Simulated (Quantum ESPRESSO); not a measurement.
The system is SiRu, a slab with vacuum.

```
Si Ru
1.0
     2.91612    0.00000    0.00000
     0.00000    2.91612    0.00000
     0.00000    0.00000   25.20643
Si Ru
4 4
Direct
  0.50000 0.50000 0.29754
  0.50000 0.50000 0.41323
  0.50000 0.50000 0.52892
  0.50000 0.50000 0.64461
  0.00000 0.00000 0.35539
  0.00000 0.00000 0.47108
  0.00000 0.00000 0.58677
  0.00000 0.00000 0.70246
```

A sound run:

- Program: Quantum ESPRESSO 7.5
- Task: work function
- Functional: PBE
- Potentials or basis: PseudoDojo 0.4.1 SR PBE standard
- Cutoff: 1143 eV
- Density cutoff: 4572 eV
- k mesh: 9 × 9 × 1
- Occupations: fermi-dirac, width 0.05 eV
- Spin: no spin polarisation

It gives largest force 2.128 eV/Å; band gap on the k mesh none (metal or under the smearing width).

What do these careless settings give instead: cutoff 340 eV in place of 1143 eV; density cutoff 1374 eV in place of 4572 eV?

Largest force 2.164 eV/Å; band gap on the k mesh none (metal or under the smearing width). The run converged, but these numbers show the error of the settings and aren't properties of the slab.

Of two timed runs behind this, the shorter needed 2.3 min of wall time and the longer 16 min, on 2 MPI ranks of Arm Neoverse V1. The hosts were shared with other jobs.
